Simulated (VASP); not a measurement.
**VASP 6.6.1 run: LiC**

INCAR

```
ISMEAR = -1
NELM = 120
EDIFF = 1E-7
LASPH = .TRUE.
PREC = Accurate
IBRION = -1
LCHARG = .FALSE.
NBANDS = 19
ENCUT = 520
LWAVE = .FALSE.
NSW = 0
LREAL = .FALSE.
NELECT = 14.5
ISIF = 2
GGA = PE
SIGMA = 0.02
```

KPOINTS

```
KPOINTS created by Atomic Simulation Environment
0
Gamma
8 8 8
0 0 0
```

POSCAR

```
Li C
 1.0000000000000000
    -1.8054010563724154    2.4109782413416685    2.6788736832278564
     1.8054010563724154   -2.4109782413416685    2.6788736832278564
     1.8054010563724154    2.4109782413416685   -2.6788736832278564
 Li  C
   2   2
Cartesian
 -0.0000000000000001  2.4109782413416685  1.2791397470683636
  1.8054010563724159  0.0000000000000000  1.3997339361594934
  0.0000000000000001  4.1972660774787469 -0.0000000000000000
 -0.0000000000000000  0.6246904052045917  0.0000000000000000
```

The recommended PBE PAW datasets give the neutral cell 14 valence electrons.

Command

```
mpirun -np 1 vasp_std
```

OSZICAR

```
N       E                     dE             d eps       ncg     rms          rms(c)
DAV:   1     0.490988758460E+02    0.49099E+02   -0.57655E+03  3610   0.740E+02
DAV:   2    -0.157289121308E+02   -0.64828E+02   -0.61160E+02  4646   0.179E+02
DAV:   3    -0.234976932487E+02   -0.77688E+01   -0.76656E+01  6817   0.398E+01
DAV:   4    -0.236012354564E+02   -0.10354E+00   -0.10348E+00  4540   0.663E+00
DAV:   5    -0.236025472893E+02   -0.13118E-02   -0.13117E-02  4723   0.601E-01    0.845E+00
DAV:   6    -0.205786385680E+02    0.30239E+01   -0.25406E+00  3903   0.904E+00    0.343E+00
DAV:   7    -0.204355635156E+02    0.14308E+00   -0.81042E-01  4457   0.472E+00    0.189E+00
DAV:   8    -0.204380579628E+02   -0.24944E-02   -0.59150E-02  4448   0.130E+00    0.228E-01
DAV:   9    -0.204365885577E+02    0.14694E-02   -0.40391E-03  4619   0.375E-01    0.113E-01
DAV:  10    -0.204370591423E+02   -0.47058E-03   -0.87851E-04  4328   0.148E-01    0.304E-02
DAV:  11    -0.204370792538E+02   -0.20111E-04   -0.63819E-05  4338   0.510E-02    0.100E-02
DAV:  12    -0.204370822861E+02   -0.30323E-05   -0.55400E-06  4398   0.155E-02    0.472E-03
DAV:  13    -0.204370820672E+02    0.21888E-06   -0.42560E-07  4563   0.503E-03    0.805E-04
DAV:  14    -0.204370820781E+02   -0.10898E-07   -0.66945E-08  3430   0.182E-03
   1 F= -.20437082E+02 E0= -.20435906E+02  d E =-.235138E-02
```

Standard output (part)

```
POSCAR found type information on POSCAR LiC
 POSCAR found :  2 types and       4 ions
 LDA part: xc-table for (Slater+PW92), standard interpolation
 POSCAR, INCAR and KPOINTS ok, starting setup
 WAVECAR not read
 entering main loop
 the old and the new charge density differ
    0.845E+00
```

From OUTCAR

```
k-points           NKPTS =     95   k-points in BZ     NKDIM =     95   number of bands    NBANDS=     19

   NELECT =      14.5000    total number of electrons

   dimension x,y,z NGX =    30 NGY =   30 NGZ =   30
   dimension x,y,z NGXF=    60 NGYF=   60 NGZF=   60

  energy-cutoff  :      520.00
  volume of cell :       46.64
      direct lattice vectors                 reciprocal lattice vectors
    -1.805401056  2.410978241  2.678873683     0.000000000  0.207384700  0.186645605
     1.805401056 -2.410978241  2.678873683     0.276946775  0.000000000  0.186645605
     1.805401056  2.410978241 -2.678873683     0.276946775  0.207384700  0.000000000

 k-points in reciprocal lattice and weights: KPOINTS created by Atomic Simulation Env
   0.00000000  0.00000000  0.00000000       0.002
   0.12500000  0.00000000  0.00000000       0.008
   0.25000000  0.00000000  0.00000000       0.008
   0.37500000 -0.00000000  0.00000000       0.008
   0.50000000  0.00000000  0.00000000       0.004
   0.00000000  0.12500000  0.00000000       0.008
   0.12500000  0.12500000  0.00000000       0.016
   0.25000000  0.12500000 -0.00000000       0.016
   ...

 E-fermi :   3.7474

 k-point     1 :       0.0000    0.0000    0.0000
  band No.  band energies     occupation
      1     -43.5525      2.00000
      2     -43.5067      2.00000
      3     -12.3920      2.00000
      4      -2.2804      2.00000
      5      -2.0975      2.00000
      6      -0.5449      2.00000
      7      -0.4136      2.00000
      8       3.0543      2.00000
      9       6.3896      0.00000
     10       7.4048      0.00000
     11       9.3654      0.00000
     12       9.9610      0.00000
     13      11.9966      0.00000
     14      12.3887      0.00000
     15      13.7861      0.00000
     16      15.3295      0.00000
     17      16.6939      0.00000
     18      16.7736      0.00000
     19      17.1308      0.00000

 k-point     2 :       0.1250    0.0000    0.0000
  band No.  band energies     occupation
      1     -43.5508      2.00000
      2     -43.5083      2.00000
      3     -12.3663      2.00000
      4      -2.9004      2.00000
      5      -1.6055      2.00000
      6      -0.6338      2.00000
      7      -0.4731      2.00000
      8       3.4325      2.00000
      9       6.3562      0.00000
     10       7.5283      0.00000
     11       9.0934      0.00000
     12      10.0574      0.00000
     13      11.9590      0.00000
     14      12.8731      0.00000
     15      13.1210      0.00000
     16      15.8671      0.00000
     17      16.2787      0.00000
     18      17.0702      0.00000
     19      17.7962      0.00000

 k-point     3 :       0.2500    0.0000    0.0000
  band No.  band energies     occupation
      1     -43.5461      2.00000
      2     -43.5127      2.00000
      3     -12.3024      2.00000
      4      -3.5965      2.00000
      5      -1.2176      2.00000
      6      -0.7557      2.00000
      7      -0.6095      2.00000
      8       4.2673      0.00000
      9       6.2283      0.00000
     10       7.8521      0.00000
     11       8.6031      0.00000
     12      10.5763      0.00000
     13      11.1238      0.00000
     14      13.2221      0.00000
     15      13.9178      0.00000
     16      15.3686      0.00000
     17      16.1459      0.00000
     18      17.4469      0.00000
     19      19.2259      0.00000

 ...

  Total        1.4685901      5.2833989      2.3829339     -0.0000000      0.0000000      0.0000000
  in kB       50.4466071    181.4866864     81.8546536     -0.0000000      0.0000000      0.0000000
  external PRESSURE =     104.5959823 kB  Pullay stress =       0.0000000 kB

 POSITION                                       TOTAL-FORCE (eV/Angst)
 -----------------------------------------------------------------------------------
      0.00000      2.41098      1.27914         0.000000     -0.000000      0.056850
      1.80540      0.00000      1.39973        -0.000000     -0.000000     -0.056850
      0.00000      4.19727      0.00000         0.000000     -2.745647      0.000000
      0.00000      0.62469      0.00000         0.000000      2.745647     -0.000000
 -----------------------------------------------------------------------------------
    total drift:                                0.000000      0.000000     -0.000000

  FREE ENERGIE OF THE ION-ELECTRON SYSTEM (eV)
  ---------------------------------------------------
  free  energy   TOTEN  =       -20.4370820781 eV

  energy  without entropy=      -20.4347307028  energy(sigma->0) =      -20.43590639
```

It converged. Results: pressure 10.5 GPa; largest force 2.75 eV/Å.

The cell is charged and sits in a uniform background.

On sound settings PBE gives a gap of 3.33 eV on its mesh and a pressure of 1.3 GPa for the intended cell.

The run took about 72 s on one core of a shared host (Intel Xeon Platinum 8488C) and held 0.2 GiB at most.
